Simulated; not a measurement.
TlBiS₂, DFT, PBEsol, PAW with the program's default frozen-core files, scalar-relativistic, run on 1 thread of Intel(R) Xeon(R) Platinum 8259CL CPU @ 2.50GHz (Skylake/Cascade Lake) on a shared host.

The cell comes from COD entry 2209681, which wasn't checked; take it as a given geometry. The listed cell was then made from it by scaling, straining or moving an atom.

Command: `dft run input.yaml --threads 1 --pin off --max-ram 4096MiB --backend cpu --events-out ev --progress --plain --runs-dir out`

```yaml
crystal:
  lattice:
    - [2.0725694374, 1.1965985225, 7.29067]
    - [-2.0725694374, 1.1965985225, 7.29067]
    - [0.0, -2.3931970452, 7.29067]
  atoms:
    - { symbol: Tl, position: [0.5, 0.5, 0.5] }
    - { symbol: Bi, position: [0.0, 0.0, 0.0] }
    - { symbol: S, position: [0.2624, 0.2624, 0.2624] }
    - { symbol: S, position: [0.7376, 0.7376, 0.7376] }
kpoints:
  mp_grid: { grid: [8, 8, 8] }
scf:
  occupations: { method: fermi_dirac, width: 0.03 }
hamiltonian:
  xc: pbesol
  pseudopotentials: { kind: paw }
output:
  forces: true
  stress: true
  eigenvalues: true
  efg: { contact_densities: true }
  write_density: true
  write_potential: true
  elf: true
  volumetric_format: npy
```

How large is the problem that the program sets up?

65 irreducible k-points, 2095 plane waves at Γ, 24 bands.

Estimate the wall time and the peak memory.

20 s of wall time for 6 SCF iterations, with a peak of 0.61 GiB. Times on shared machines scatter by tens of per cent.

And the same cell and mesh by all-electron PAW (datasets made for this crystal), asked for forces, stress, eigenvalues, efg, on the same hardware?

27 s, peak memory 0.84 GiB.
